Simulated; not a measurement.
Space group R-3m:H (No. 166). a = 2.804 Å, b = 2.804 Å, c = 14.536 Å, α = 90.00°, β = 90.00°, γ = 120.00°
```json
{"atom": "Ni", "site": "3a", "symmetry": "-3m", "x": "0.0000", "y": "0.0000", "z": "0.0000"}
{"atom": "O", "site": "6c", "symmetry": "3m", "x": "0.6667", "y": "0.3333", "z": "0.9341"}
```

Equation of state of this NiO$_{2}$ structure (not necessarily the ground state), with shape and atoms relaxed at each volume where symmetry leaves them free. The calculation used DFT PBE+U+D3(BJ), scalar-relativistic, plane waves, PAW.

Cutoff 420 eV; k points 12×12×12 on the computed 3-atom cell (Γ-centred); Gaussian smearing, width 0.02 eV; U_eff Ni 6.20 eV on the d shells (Löwdin-orthogonalised atomic orbitals); no spin polarisation.

```tsv
V (Å³/atom)	E − E(largest V) (meV/atom)	P (GPa)	gap on mesh (eV)
9.680	22.73	9.26	1.02
10.010	7.72	5.56	1.12
10.340	-0.84	2.94	1.22
10.670	-4.91	1.15	1.31
11.000	-5.95	-0.01	1.39
11.330	-5.12	-0.74	1.46
11.660	-3.26	-1.14	1.52
12.100	0.00	-1.30	1.60
```

Q: Fit a third-order Birch–Murnaghan equation to E(V).

A: V0 = 10.99 Å³/atom, B0 = 32 GPa, B0' = 15.8. B0' is unusual or poorly fixed by this range.

Cost: 8 runs of about 4.8 core-minutes in all, on Intel Xeon 6975P-C (Granite Rapids) (shared hosts).